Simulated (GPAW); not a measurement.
Input of a GPAW 26.7.0 run:

Contents of run.py:

```python
from ase import Atoms
from ase.dft.bandgap import bandgap
from ase.io import write
from ase.units import GPa
from gpaw import GPAW, PW, setup_paths

setup_paths.insert(0, '.')

atoms = Atoms(['Nb', 'Ti', 'Ti', 'Ti'],
              cell=[[4.133433, 0.0, 0.0],
                    [0.0, 4.133433, 0.0],
                    [0.0, 0.0, 4.133433]],
              scaled_positions=[[0.0, 0.0, 0.0],
                                [0.5, 0.5, 0.0],
                                [0.5, 0.0, 0.5],
                                [0.0, 0.5, 0.5]],
              pbc=True)

calc = GPAW(mode=PW(600),
            xc='PBEsol',
            kpts={'size': (7, 7, 7), 'gamma': True},
            occupations={'name': 'fermi-dirac', 'width': 0.05},
            nbands=45,
            convergence={'density': 1e-05, 'energy': 1e-05},
            maxiter=150,
            txt='gpaw.txt')
atoms.calc = calc
energy = atoms.get_potential_energy()
forces = atoms.get_forces()
stress = atoms.get_stress()
calc.write('gs.gpw')
write('result.traj', atoms)
print(f'Energy: {energy:.6f} eV')
print('Forces (eV/A):')
print(forces.round(4))
print('Stress (GPa):', (stress / GPa).round(3))
print('Fermi level:', round(calc.get_fermi_level(), 4), 'eV')
print(f'Gap: {bandgap(calc)[0]:.4f} eV, direct: {bandgap(calc, direct=True)[0]:.4f} eV')

path = atoms.cell.bandpath('GXMGRX,MR', npoints=100, eps=1e-4)
bs_calc = calc.fixed_density(kpts=path, symmetry='off', nbands=65,
                             convergence={'bands': 'CBM+6.0', 'eigenstates': 1e-6}, txt='bands.txt')
bs = bs_calc.band_structure()
bs.write('bs.json')
print(f'Gap on the path: {bandgap(bs_calc)[0]:.4f} eV')
```

Potentials or basis: PAW data sets generated in the run's folder for this functional, pw.

The run is started by

```sh
$ gpaw-setup -f PBEsol Nb Ti
$ OMP_NUM_THREADS=1 python run.py
```

What does it give for the band gap along the path?

None (metal or under the smearing width).

What does it give for the pressure?

-5.4 GPa.

Levels at the corners of the path, in eV from the Fermi level:
| point | band 20 | band 21 | band 22 | band 23 | band 24 | band 25 | band 26 | band 27 | band 28 | band 29 |
| --- | --- | --- | --- | --- | --- | --- | --- | --- | --- | --- |
| Γ | -2.56 | -2.17 | -2.17 | -2.17 | 0.70 | 0.70 | 0.70 | 2.47 | 2.47 | 2.97 |
| X | -1.50 | -1.21 | -0.89 | -0.89 | -0.65 | -0.32 | -0.32 | 0.97 | 1.06 | 1.91 |
| M | -1.98 | -0.86 | -0.86 | -0.61 | -0.44 | -0.29 | -0.20 | -0.10 | -0.10 | 1.56 |
| Γ | -2.56 | -2.17 | -2.17 | -2.17 | 0.70 | 0.70 | 0.70 | 2.47 | 2.47 | 2.97 |
| R | -2.57 | 0.33 | 0.33 | 0.50 | 0.58 | 0.58 | 0.58 | 0.65 | 0.65 | 0.65 |
| X | -1.50 | -1.21 | -0.89 | -0.89 | -0.65 | -0.32 | -0.32 | 0.97 | 1.06 | 1.91 |
| M | -1.98 | -0.86 | -0.86 | -0.61 | -0.44 | -0.29 | -0.20 | -0.10 | -0.10 | 1.56 |
| R | -2.57 | 0.33 | 0.33 | 0.50 | 0.58 | 0.58 | 0.58 | 0.65 | 0.65 | 0.65 |

Timing: the PBEsol band structure behind this (4 atoms in its input) took 2.9 min on one thread of Arm Neoverse V1. The host was shared, so the time is rough.
